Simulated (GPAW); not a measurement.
# TiSe2 (P1) in GPAW: single point with PBE

Aim: the single point of TiSe2 with PBE.

The COD entry that gives the cell may itself be a prediction, so a difference from it is no test against experiment.

All numbers are computed with GPAW 26.7.0; they aren't measurements. Logs are shortened: lines on timing, memory, paths and dates and some standing lists are left out, and cuts for length are marked. The log counts tension as positive stress, the text compression.

## 1. The cell of the first run

The typed cell holds 3 atoms: a = 3.536 Å, b = 3.536 Å, c = 6.004 Å, α = 90.00°, β = 90.00°, γ = 120.00°.

## 2. Single point, PBE (atoms moved at random, drawn with an rms of 0.05 Å)

Input file run.py:

```python
from ase.dft.bandgap import bandgap
from ase.io import read, write
from ase.units import GPa
from gpaw import GPAW, PW

atoms = read('POSCAR')

calc = GPAW(mode=PW(600),
            xc='PBE',
            kpts={'size': (9, 9, 5), 'gamma': True},
            occupations={'name': 'fermi-dirac', 'width': 0.05},
            nbands=24,
            convergence={'density': 1e-05, 'energy': 1e-05},
            maxiter=150,
            txt='gpaw.txt')
atoms.calc = calc
energy = atoms.get_potential_energy()
forces = atoms.get_forces()
stress = atoms.get_stress()
calc.write('gs.gpw')
write('result.traj', atoms)
print(f'Energy: {energy:.6f} eV')
print('Forces (eV/A):')
print(forces.round(4))
print('Stress (GPa):', (stress / GPa).round(3))
print('Fermi level:', round(calc.get_fermi_level(), 4), 'eV')
print(f'Gap: {bandgap(calc)[0]:.4f} eV, direct: {bandgap(calc, direct=True)[0]:.4f} eV')
```

Input file POSCAR:

```
TiSe2
1.0
    3.5360000000      0.0000000000      0.0000000000
   -1.7680000000      3.0622658278      0.0000000000
    0.0000000000      0.0000000000      6.0040000000
Se Ti
2 1
Direct
    0.6790890000      0.3372840000      0.7430040000
    0.3342420000      0.6720990000      0.2554240000
   -0.0028520000     -0.0216690000      0.0042980000
```

Potentials or basis: GPAW PAW data sets (gpaw-data 1.2.1), pw.

The run is started by

```sh
> OMP_NUM_THREADS=1 python run.py
```

gpaw.txt:

```text
__  _  _
 | _ |_)|_||  |
 |__||  | ||/\| - 26.7.0

Input parameters:
  mode=PW(ecut=600.0),
  convergence={'density': 1e-05, 'energy': 1e-05},
  kpts=MonkhorstPack(size=(9, 9, 5), gamma=True),
  maxiter=150,
  nbands=24,
  occupations=Occupations(name='fermi-dirac', width=0.05),
  xc=XC(name='PBE')

Diagonalizing LCAO Hamiltonian
Converting LCAO to pw mode

            Se

         Se

       Ti

Atoms  # Å, Bohr magnetons
|   | symbol |         x |         y |        z |    initial magnetic moments |
|---|--------|-----------|-----------|----------|-----------------------------|
| 0 |     Se |  1.804941 |  1.032853 | 4.460996 | ( 0.0000,  0.0000,  0.0000) |
| 1 |     Se | -0.006391 |  2.058146 | 1.533566 | ( 0.0000,  0.0000,  0.0000) |
| 2 |     Ti |  0.028226 | -0.066356 | 0.025805 | ( 0.0000,  0.0000,  0.0000) |

Unit cell  # Å
| periodic |         x |        y |        z |  lengths |     angles |
|----------|-----------|----------|----------|----------|------------|
|      yes |  3.536000 | 0.000000 | 0.000000 | 3.536000 |  90.000000 |
|      yes | -1.768000 | 3.062266 | 0.000000 | 3.536000 |  90.000000 |
|      yes |  0.000000 | 0.000000 | 6.004000 | 6.004000 | 120.000000 |

Number of symmetries: 1
Symmetry operations  # r_c * U_cc + t_c -> r_c
|   | kind |            matrix            |
|---|------|------------------------------|
| 0 |  E   |  1, 0, 0,  0, 1, 0,  0, 0, 1 |

BZ-sampling:
  Number of BZ points: 405
  Number of IBZ points: 203

  Monkhorst-Pack size: [9, 9, 5]
  Monkhorst-Pack shift: [0, 0, 0]

K-points  # in reciprocal-cell coordinates
|     |                                coordinates |     weight |
|-----|--------------------------------------------|------------|
|   0 | (  0.00000000,   0.00000000,   0.00000000) | 0.00246914 |
|   1 | (  0.00000000,   0.00000000,   0.20000000) | 0.00493827 |
|   2 | (  0.00000000,   0.00000000,   0.40000000) | 0.00493827 |
|   3 | (  0.00000000,   0.11111111,  -0.40000000) | 0.00493827 |
|   4 | (  0.00000000,   0.11111111,  -0.20000000) | 0.00493827 |
|   5 | (  0.00000000,   0.11111111,   0.00000000) | 0.00493827 |
|   6 | (  0.00000000,   0.11111111,   0.20000000) | 0.00493827 |
|   7 | (  0.00000000,   0.11111111,   0.40000000) | 0.00493827 |
|   8 | (  0.00000000,   0.22222222,  -0.40000000) | 0.00493827 |
|   9 | (  0.00000000,   0.22222222,  -0.20000000) | 0.00493827 |
| ... |                                            |            |
| 202 | (  0.44444444,   0.44444444,   0.40000000) | 0.00493827 |

Plane wave coefficients: 2193
Cutoff: 600.0 eV

Spin-components: 1 (collinear spins)
Bands:           24
Projectors:      16
Spin-degeneracy: 2
Datatype:        complex128

Parallelization:
  kpt:    1
  domain: 1
  band:   1

Density:
  Valence electrons: 24.0
  Components: 1
  Grid points: [20 20 35]
  Charge: 0.0  # |e|

Potential:
  Grid points: [20 20 35]

species:
  Se:
    name:    Selenium
    Z:       34.0
    valence: 6
    core:    28
    charge:  0.0  # [|e|]
    compensation charges:
      type: gauss
      rc: 0.27  # [Å]
      lmax: 2
    cutoffs:
      filter: 1.77  # [Å]
      core: 2.67  # [Å]
    projectors
    | kind |    occ | energy [eV] | rcut [Å] |
    |------|--------|-------------|----------|
    |   4s |  2.000 |     -17.277 |    0.847 |
    |   4p |  4.000 |      -6.512 |    1.005 |
    |    s |        |       9.935 |    0.847 |
    |    p |        |      20.699 |    1.005 |
    |    d |        |       0.000 |    0.847 |

    Using partial waves for Se as LCAO basis

  Ti:
    name:    Titanium
    Z:       22.0
    valence: 12
    core:    10
    charge:  0.0  # [|e|]
    compensation charges:
      type: gauss
      rc: 0.38  # [Å]
      lmax: 2
    cutoffs:
      filter: 2.23  # [Å]
      core: 1.02  # [Å]
    projectors
    | kind |    occ | energy [eV] | rcut [Å] |
    |------|--------|-------------|----------|
    |   3s |  2.000 |     -62.623 |    1.270 |
    |   4s |  2.000 |      -4.466 |    1.270 |
    |   3p |  6.000 |     -38.862 |    1.058 |
    |   4p |  0.000 |      -1.466 |    1.058 |
    |   3d |  2.000 |      -4.258 |    1.058 |
    |    d |        |      22.953 |    1.058 |

    Using partial waves for Ti as LCAO basis

Reference energy: -155431.078543  # eV

eigensolver:
  PPCG
  Converge bands: occupied
  niter=2

density mixing:
  MSR1-Mixer
  Pratt-step length: 0.05
  Maximum mixing coefficient: 0.75
  Old densities: 10
  SVD Regularization: 0.005
  Good broyden scale: 1.0
  Trust region scale: 1.0
  Backstep threshold: 4.0
  History deletion threshold: 6.0
  Fourier metric: weight=20.0, sigma=0.015

occupation numbers:
  Fermi-Dirac:
    width: 0.0500  # eV

poisson solver:
  ecut: 4800.0  # eV

xc functional:
  name: PBE with 2 nearest neighbor stencil

convergence criteria:
- Maximum integral of absolute [dens]ity change: 1e-05 electrons / valence electron
- Maximum [total energy] change in last 3 cyles: 1e-05 eV / valence electron
- Maximum integral of absolute [eigenst]ate change: 4e-08 eV^2 / valence electron
maximum number of iterations: 150

SCF iterations
|iter     | |      energy | eigst |  dens |
|---------|-|-------------|-------|-------|
|iter:   1| |  -17.355703 | -0.11 |       |
|iter:   2| |  -17.225147 | -2.47 | -1.14 |
|iter:   3| |  -16.978693 | -2.03 | -1.20 |
|iter:   4| |  -16.969574 | -2.74 | -1.51 |
|iter:   5| |  -16.980575 | -3.25 | -1.84 |
|iter:   6| |  -16.973014 | -3.89 | -2.03 |
|iter:   7| |  -16.973021 | -5.41 | -2.98 |
|iter:   8| |  -16.973025c| -6.04 | -3.43 |
|iter:   9| |  -16.973026c| -7.27 | -4.14 |
|iter:  10| |  -16.973025c| -7.81c| -4.36 |
|iter:  11| |  -16.973025c| -8.14c| -4.96 |
|iter:  12| |  -16.973025c| -8.79c| -5.63c|

Converged in 12 steps
Energy contributions relative to reference atoms: (reference = -155431.078543)

Energy contributions:
  Kinetic:          24.856798
  Coulomb:         -25.880755
  Zero:              0.014301
  External:          0.000000
  Xc:              -15.959690
  Entropy:          -0.007361
  Spinorbit:         0.000000
  ----------------------------
  Free energy:     -16.976706
  Extrapolated:    -16.973025

dipole moment: (6.104681, 9.064717, -18.592313)  # |e|*Ang

Fermi level: 6.369
Eigenvalues  # (at kpt = [0.000, 0.000, 0.000])
| band index |      eig [eV] | occ [0-2] |
|------------|---------------|-----------|
|          0 |       -51.249 |     2.000 |
|          1 |       -27.485 |     2.000 |
|          2 |       -27.479 |     2.000 |
|          3 |       -27.475 |     2.000 |
|          4 |        -7.601 |     2.000 |
|          5 |        -6.172 |     2.000 |
[... 9 lines left out ...]
|         15 |         9.579 |     0.000 |
|         16 |         9.674 |     0.000 |
|        ... |               |           |
|         23 |        18.686 |     0.000 |

No gap
No difference between direct/indirect transitions

Forces  # eV/Ang
|        x |        y |        z |
|----------|----------|----------|
| -0.08914 | -0.11742 |  0.12187 |  # Se   0
|  0.17400 | -0.17242 |  0.26788 |  # Se   1
| -0.08481 |  0.28979 | -0.38982 |  # Ti   2

Stress tensor  # eV/Ang^3
|         x |         y |         z |
|-----------|-----------|-----------|
| -0.007812 |  0.001764 | -0.005805 |
|  0.001764 | -0.005415 |  0.001026 |
| -0.005805 |  0.001026 | -0.013133 |

# Writing to gs.gpw (mode='')
```

Run time: 5.2 min. Hardware: 1 thread of Arm Neoverse N1, shared host; peak memory 0.41 GiB.

What came out:

- Free energy: -16.9767 eV
- Pressure: 1.4 GPa
- Largest force: 0.493 eV/Å
- Band gap on the k mesh: none (metal or under the smearing width)

Forces on the atoms (eV/Å):
```
Se  -0.089 -0.117  0.122
Se   0.174 -0.172  0.268
Ti  -0.085  0.290 -0.390
```
